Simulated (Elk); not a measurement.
Input of an Elk 11.2.3 (patched build) run:

elk.in

```
tasks
  0
  43
  33
  53

xctype
  22

rgkmax
  8.0

gmaxvr
  14.0

lmaxapw
  9

lmaxo
  8

nrmtscf
  1.5

nempty
  8

epspot
  1e-06

epsengy
  1e-05

maxscl
  120

stype
  3

swidth
  0.001837466

plot3d
  0 0 0
  1 0 0
  0 1 0
  0 0 1
  11 11 97

tshift
  .false.

sppath
  './'

avec
  5.32769659750 0.00000000000 0.00000000000
  -2.66384829874 4.61392059709 0.00000000000
  0.00000000000 0.00000000000 50.80247931666

atoms
  2
  'Pt.in'
  3
  0.3333333333 0.6666666667 0.2789813829   0.000 0.000 0.000
  0.0000000000 0.0000000000 0.4557962766   0.000 0.000 0.000
  0.6666666667 0.3333333333 0.6326111703   0.000 0.000 0.000
  'Au.in'
  3
  0.6666666667 0.3333333333 0.3673888297   0.000 0.000 0.000
  0.3333333333 0.6666666667 0.5442037234   0.000 0.000 0.000
  0.0000000000 0.0000000000 0.7210186171   0.000 0.000 0.000

ngridk
  9 9 1
```

The input Pt.in:

```
 'Pt'                                       : spsymb
 'platinum'                                 : spname
  -78.0000                                  : spzn
   355605.4401                              : spmass
  0.226455E-06    2.5500    42.0382    700    : rminsp, rmt, rmaxsp, nrmt
  22                                        : nstsp
   1   0   1   2.00000  T                   : nsp, lsp, ksp, occsp, spcore
   2   0   1   2.00000  T
   2   1   1   2.00000  T
   2   1   2   4.00000  T
   3   0   1   2.00000  T
   3   1   1   2.00000  T
   3   1   2   4.00000  T
   3   2   2   4.00000  T
   3   2   3   6.00000  T
   4   0   1   2.00000  T
   4   1   1   2.00000  T
   4   1   2   4.00000  T
   4   2   2   4.00000  T
   4   2   3   6.00000  T
   4   3   3   6.00000  F
   4   3   4   8.00000  F
   5   0   1   2.00000  T
   5   1   1   2.00000  F
   5   1   2   4.00000  F
   5   2   2   4.00000  F
   5   2   3   5.00000  F
   6   0   1   1.00000  F
   1                                        : apword
    0.1500   0  F                           : apwe0, apwdm, apwve
   0                                        : nlx
   7                                        : nlorb
   0   2                                    : lorbl, lorbord
    0.1500   0  F                           : lorbe0, lorbdm, lorbve
    0.1500   1  F
   1   2                                    : lorbl, lorbord
    0.1500   0  F                           : lorbe0, lorbdm, lorbve
    0.1500   1  F
   2   2                                    : lorbl, lorbord
    0.1500   0  F                           : lorbe0, lorbdm, lorbve
    0.1500   1  F
   3   2                                    : lorbl, lorbord
    0.1500   0  F                           : lorbe0, lorbdm, lorbve
    0.1500   1  F
   3   2                                    : lorbl, lorbord
    0.1500   0  F                           : lorbe0, lorbdm, lorbve
   -2.5235   0  T
   1   2                                    : lorbl, lorbord
    0.1500   0  F                           : lorbe0, lorbdm, lorbve
   -1.9151   0  T
   2   2                                    : lorbl, lorbord
    0.1500   0  F                           : lorbe0, lorbdm, lorbve
   -0.2143   0  T
```

Contents of Au.in:

```
 'Au'                                       : spsymb
 'gold'                                     : spname
  -79.0000                                  : spzn
   359048.0562                              : spmass
  0.225018E-06    2.5500    44.0868    700    : rminsp, rmt, rmaxsp, nrmt
  22                                        : nstsp
   1   0   1   2.00000  T                   : nsp, lsp, ksp, occsp, spcore
   2   0   1   2.00000  T
   2   1   1   2.00000  T
   2   1   2   4.00000  T
   3   0   1   2.00000  T
   3   1   1   2.00000  T
   3   1   2   4.00000  T
   3   2   2   4.00000  T
   3   2   3   6.00000  T
   4   0   1   2.00000  T
   4   1   1   2.00000  T
   4   1   2   4.00000  T
   4   2   2   4.00000  T
   4   2   3   6.00000  T
   4   3   3   6.00000  F
   4   3   4   8.00000  F
   5   0   1   2.00000  T
   5   1   1   2.00000  F
   5   1   2   4.00000  F
   5   2   2   4.00000  F
   5   2   3   6.00000  F
   6   0   1   1.00000  F
   1                                        : apword
    0.1500   0  F                           : apwe0, apwdm, apwve
   0                                        : nlx
   7                                        : nlorb
   0   2                                    : lorbl, lorbord
    0.1500   0  F                           : lorbe0, lorbdm, lorbve
    0.1500   1  F
   1   2                                    : lorbl, lorbord
    0.1500   0  F                           : lorbe0, lorbdm, lorbve
    0.1500   1  F
   2   2                                    : lorbl, lorbord
    0.1500   0  F                           : lorbe0, lorbdm, lorbve
    0.1500   1  F
   3   2                                    : lorbl, lorbord
    0.1500   0  F                           : lorbe0, lorbdm, lorbve
    0.1500   1  F
   3   2                                    : lorbl, lorbord
    0.1500   0  F                           : lorbe0, lorbdm, lorbve
   -2.9275   0  T
   1   2                                    : lorbl, lorbord
    0.1500   0  F                           : lorbe0, lorbdm, lorbve
   -2.0422   0  T
   2   2                                    : lorbl, lorbord
    0.1500   0  F                           : lorbe0, lorbdm, lorbve
   -0.2406   0  T
```

Potentials or basis: APW+lo.

Command:

```sh
$ OMP_NUM_THREADS=8 elk
```

(1) Estimate the work function.

(2) Predict the density of states at the Fermi level.

(3) What does it give for the band gap on the k mesh?

## Answers

(1) 5.86 eV.

(2) 2.89 states/eV per cell.

(3) none (metal or under the smearing width).

Caveat: levels beside a vacuum are less certain in this program; some core charge leaks from the spheres.

Time and hardware: the Elk run behind this (6 atoms in its input) took 4.1 min (wall time) on 8 threads of Arm Neoverse V2. The host was shared with other jobs.
